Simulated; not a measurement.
Crystal: EuCd2Sb2.

```
Eu Sb Cd
1.0
     4.74392    0.00000    0.00000
    -2.37196    4.10836    0.00000
     0.00000    0.00000    7.70452
Eu Sb Cd
1 2 2
Direct
  0.00000 0.00000 0.00000
  0.33333 0.66667 0.24559
  0.66667 0.33333 0.75441
  0.33333 0.66667 0.63470
  0.66667 0.33333 0.36530
```

The cell is a database's computed one.

Base run:

- Program: an electronic-structure code
- Functional: PBEsol
- Potentials or basis: built-in PAW
- Cutoff: 420 eV (not typed: the program's choice for these potentials)
- k mesh: 6 × 6 × 3
- Occupations: fermi-dirac, width 0.05 eV
- Spin: collinear spin, ferromagnetic start
- Starting moments: [14.0, 0.0, 0.0, 0.0, 0.0] μB
- Fixed moment: 14 μB

Its results: pressure 7.5 GPa; site moments Eu +7.49; Sb +0.86; Cd +0.40 μB; largest force 0.888 eV/Å.

Task: The run is repeated on the same cell with these changes: fixed moment from 14 μB to 5.2 μB; moments at the start from [14.0, 0.0, 0.0, 0.0, 0.0] to [5.2, 0.0, 0.0, 0.0, 0.0]. What comes out?

Result: Pressure -1.6 GPa; site moments Eu +6.47; Sb -0.17; Cd -0.11 μB; largest force 0.225 eV/Å.

Caveats: the total moment is fixed, so each spin has its own Fermi level; a cell with one magnetic atom can't hold antiferromagnetic order, which such compounds often take; the PAW data sets come from PBE, with cores solved anew for the run's functional, which leaves a small shift of forces and pressure; the thresholds are loose for stress.

Cost: of two timed runs behind this (PBEsol single point; inputs of 5 atoms), the shorter took 20 s of wall time and the longer 26 s, on one thread of Intel Xeon at 2.3 GHz. Launch command: `dft run input.yaml --threads 1 --pin off --max-ram 3584MiB --backend cpu --events-out ev --progress --plain --runs-dir out`. The hosts were shared, so the times are rough. The program was a development build.
